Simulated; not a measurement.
# Al2O3: the band gap up the ladder of functionals

An exercise on one series of results from a longer session: the logs are not shown, and one member is left open.

Code: an electronic-structure code. PAW datasets, plane waves. The values are computed, spin-unpolarised, and not measurements.

**The structure to begin with**

The cell was relaxed beforehand with r2SCAN.

Space group R3m (No. 160), trigonal; conventional cell a = 3.003 Å, c = 17.340 Å, 9.03 Å³ an atom. Al has 6 O at 1.96–1.98 Å; Al has 5 O at 1.73–1.96 Å; O has 3 Al at 1.73 Å; O has 4 Al at 1.93–1.98 Å; O has 4 Al at 1.96 Å.

Structure file:

```cif
data_structure
_symmetry_space_group_name_H-M 'R3m:H'
_symmetry_Int_Tables_number 160
_cell_length_a 3.0027
_cell_length_b 3.0027
_cell_length_c 17.3398
_cell_angle_alpha 90.000
_cell_angle_beta 90.000
_cell_angle_gamma 120.000
_cell_volume 135.39
loop_
_atom_site_label
_atom_site_type_symbol
_atom_site_symmetry_multiplicity
_atom_site_Wyckoff_symbol
_atom_site_fract_x
_atom_site_fract_y
_atom_site_fract_z
_atom_site_occupancy
Al1 Al 3 a 0.00000 0.00000 0.19305 1
Al2 Al 3 a 0.66667 0.33333 0.02665 1
O1 O 3 a 0.00000 0.00000 0.02806 1
O2 O 3 a 0.33333 0.66667 0.24880 1
O3 O 3 a 0.66667 0.33333 0.13978 1
```

The first run:

input.yaml reads:

```yaml
crystal:
  lattice:
    - [1.5013377289, 0.8667977419, 5.7799357912]
    - [-1.5013377289, 0.8667977419, 5.7799357912]
    - [0.0, -1.7335954839, 5.7799357912]
  atoms:
    - { symbol: Al, position: [0.8069538423, 0.8069538423, 0.8069538423] }
    - { symbol: Al, position: [0.3066867293, 0.3066867293, 0.3066867293] }
    - { symbol: O, position: [0.9719399464, 0.9719399464, 0.9719399464] }
    - { symbol: O, position: [0.41786818, 0.41786818, 0.41786818] }
    - { symbol: O, position: [0.1935502821, 0.1935502821, 0.1935502821] }
kpoints:
  mp_grid: { grid: [10, 10, 10] }
  band_path:
    path:
      - [[0.0, 0.0, 0.0], [-0.5, -0.5, -0.5], [-0.5, -0.1816600020477, -0.8183399979523]]
      - [[-0.1816600020477, 0.1816600020477, -0.5], [1.41177236156e-16, -1.415387355297e-16, -0.5], [0.0, 0.0, 0.0], [1.517710467019e-16, 0.3408300010239, -0.3408300010239]]
      - [[-0.3408300010239, -1.417194852165e-16, -0.6591699989761], [-0.5, -1.417194852165e-16, -0.5], [0.0, 0.0, 0.0]]
    npoints: 10
hamiltonian:
  xc: pbe
scf:
  occupations: { method: fermi_dirac, width: 0.02 }
  n_extra_bands: 5
output:
  forces: true
  stress: true
  eigenvalues: true
```

Launch:

```
dft run input.yaml --threads 4 --pin off --max-ram 6451MiB --backend cpu --events-out ev --progress --plain --runs-dir out
```

Among the steps run: PBE band path; r2SCAN; HSE06 at the same geometry; Single point with PBE0.

One table of the session follows, with a row left open; its other results are not shown here.

| level | gap (eV) |
| --- | --- |
| PBE | 4.28 |
| r2SCAN | 5.07 |
| HSE06 | 6.04 |
| PBE0 | ? |

Q: Estimate the row for PBE0 from the others.

As computed: gap (eV): 6.78. In the column «gap (eV)» it is the highest.

Meshes: PBE 10×10×10, r2SCAN 10×10×10, HSE06 6×6×6, PBE0 6×6×6

PBE reaches 71 % of the HSE06 value, and r2SCAN 84 %. PBE0 lies 0.74 eV above HSE06, which differs from it by screening the long-range exchange.

To keep in mind: Warnings in the runs' records: stress scf threshold loose, stress exchange threshold loose.

Wall time of the runs with 5 atoms in the input: PBE band structure, 1.6 s; r2SCAN single point, 3 s; HSE06 single point, 20 s; PBE0 single point, 22 s. They ran on 4 threads of Intel Xeon 6975P-C (Granite Rapids). This isn't a like-for-like benchmark. The hosts were shared with other jobs. The program was a development build.
